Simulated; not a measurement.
# Size and volume across substitutions in C

The calculation used an electronic-structure code, DFT r2SCAN, scalar-relativistic, plane waves, PAW. (500 eV cutoff, 18×18×2 k-mesh, Gaussian smearing of 0.10 eV, no spin polarisation)

The relaxed crystal:

```cif
data_structure
_symmetry_space_group_name_H-M 'P6_3/mmc'
_symmetry_Int_Tables_number 194
_cell_length_a 2.4559
_cell_length_b 2.4559
_cell_length_c 29.6702
_cell_angle_alpha 90.000
_cell_angle_beta 90.000
_cell_angle_gamma 120.000
_cell_volume 154.97
loop_
_atom_site_label
_atom_site_type_symbol
_atom_site_symmetry_multiplicity
_atom_site_Wyckoff_symbol
_atom_site_fract_x
_atom_site_fract_y
_atom_site_fract_z
_atom_site_occupancy
C1 C 4 f 0.66667 0.33333 0.63121 1
C2 C 4 f 0.66667 0.33333 0.13121 1
C3 C 2 b 0.00000 0.00000 0.25000 1
C4 C 2 d 0.66667 0.33333 0.25000 1
```

The C site (12 of 12 atoms in the primitive cell) was filled with other elements, and cell and atoms were relaxed; all kept the space group, which the relaxation cannot lower (axis ratios that it leaves free still change). L is the cube root of the primitive cell's volume, r the tabulated covalent radius (Cordero; sp³ for C, low spin for Mn, Fe and Co). The settings named are the parent's; mesh and smearing follow each cell.

```json
{"element": "C", "r (Å)": "0.76", "V (Å³/atom)": "12.91", "L (Å)": "5.371", "gap (eV)": "0.01", "ΔH_f (eV/atom)": "0.007"}
{"element": "Si", "r (Å)": "1.11", "V (Å³/atom)": "32.58", "L (Å)": "7.312", "gap (eV)": "metal", "ΔH_f (eV/atom)": "0.642"}
{"element": "Sn", "r (Å)": "1.39", "V (Å³/atom)": "54.76", "L (Å)": "8.694", "gap (eV)": "metal", "ΔH_f (eV/atom)": "0.454"}
```

Energies of formation count from the elements' standard states in the same functional (gases as molecules, bromine and mercury as crystals, carbon as graphite, phosphorus as black phosphorus), at zero temperature and without zero-point motion.

Gaps are generalised Kohn–Sham gaps, read on the k-mesh where the zone wasn't searched.

**Question.** Estimate the volume per atom with Ge (r = 1.20 Å) from a straight line of L against r. How good is the estimate?

**Answer.** Least squares gives L = 1.383 + 5.285 r (Å), with an rms miss of 0.044 Å, so L = 7.725 Å and V = L³/12 = 38.41 Å³/atom. The calculation gives 37.97 Å³/atom: the estimate is off by +1.2 % (0.030 Å in L), no more than the line's rms miss. One radius scale serves well here. Ge shares its group with C, Si, Sn, so it has as many valence electrons, though the shells beneath differ.

**Question.** And its gap and formation energy?

**Answer.** Ge is a metal, with ΔH_f = 0.535 eV/atom, within the range of this series. A positive value puts it above the separated elements.

Time and hardware: 8 of the runs behind this (inputs of 2 to 12 atoms) took 3 s to 12 min of wall time each (median 2.2 min), on 1 to 2 threads of Arm Neoverse V1 or Intel Xeon Platinum 8488C (Sapphire Rapids), where recorded. Launch command of the longest: `dft run input.yaml --threads 2 --pin off --max-ram 5120MiB --backend cpu --events-out ev --progress --plain --runs-dir out`. Some hosts were shared with other jobs. The program was a development build.
